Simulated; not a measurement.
Starting structure, B put above a Mo atom that lies 1.2 Å under the outermost one (Si₂Mo, I4/mmm (No. 139), (0 0 1) face):

```xyz
7
Lattice="3.1901 0.0000 0.0000 0.0000 3.1901 0.0000 0.0000 0.0000 25.4908" Properties=species:S:1:pos:R:3 pbc="T T T"
Si    0.0000    0.0000    8.5000
Mo    1.5950    1.5950    9.7901
Si    0.0000    0.0000   11.0801
Si    1.5950    1.5950   12.3381
Mo    0.0000    0.0000   13.6431
Si    1.5950    1.5950   14.8378
B     0.0000    0.0000   16.0378
```

Level of theory: DFT PBEsol, scalar-relativistic, plane waves, PAW. Settings: cutoff 420 eV, Γ-centred mesh 9×9×1 on the computed 7-atom cell, Gaussian smearing of 0.10 eV; no spin polarisation. A dipole correction removes the field between periodic images along c.

Atoms 1, 2, 3 (counted from 1) are held. The cell is fixed. Force threshold 0.03 eV/Å.

```tsv
step	E − E_final (eV)	largest force (eV/Å)
1	0.920	2.405
2	0.305	1.586
3	0.047	0.539
4	0.011	0.255
5	0.002	0.141
6	0.000	0.009
7	0.000	0.009
```

Task: What is the final structure?

Result:
```
CELL_PARAMETERS angstrom
3.19007 0.00000 0.00000
0.00000 3.19007 0.00000
0.00000 0.00000 25.49082
ATOMIC_POSITIONS crystal
Si 0.00000 0.00000 0.33345
Mo 0.50000 0.50000 0.38406
Si 0.00000 0.00000 0.43467
Si 0.50000 0.50000 0.48733
Mo 0.00000 0.00000 0.53756
Si 0.50000 0.50000 0.60334
B 0.00000 0.00000 0.61901
```

The end is the local minimum or symmetric point that this start leads to. The slab is only 6.5 Å thick, so the energy isn't converged with thickness.

Cost: 1 run of about 1.6 core-minutes, on Intel Xeon Platinum 8175M (Skylake/Cascade Lake) (shared hosts).